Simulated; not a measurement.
Crystal: HfTe2.

```
Hf Te
1.0
     3.99240    0.00000    0.00000
    -1.99620    3.45752    0.00000
     0.00000    0.00000    7.03236
Hf Te
1 2
Direct
  0.00000 0.00000 0.00000
  0.66667 0.33333 0.75270
  0.33333 0.66667 0.24730
```

The cell is a database's computed one.

Base run:

| Quantity | Value |
| --- | --- |
| Program | unnamed code |
| Functional | PBEsol |
| Potentials or basis | all-electron LAPW, scalar-relativistic |
| Cutoff | 226 eV (chosen from the basis error) |
| Basis error allowed | 0.002 eV/atom |
| k mesh | 8 × 8 × 4 |
| Occupations | fermi-dirac, width 0.05 eV |
| Spin | no spin polarisation |

Its results: pressure -2.0 GPa; largest force 0.008 eV/Å.

Task: The run is repeated on the same cell with these changes: functional from PBEsol to LDA. What comes out?

Result: Pressure -3.7 GPa; largest force 0.212 eV/Å.

LDA binds more tightly than PBEsol, so the same cell stands under less pressure.

Caveats: this functional lacks dispersion, which binds the layers, so the pressure and a relaxed spacing across them are unreliable (some runs).

Wall time of the runs with 3 atoms in the input: LDA band structure, 15 s; PBEsol band structure, 16 s. They ran on 2 threads of AMD EPYC 7R43 (Zen 3). Each time covers all that its run computed. The hosts were shared, and the program was a development build.
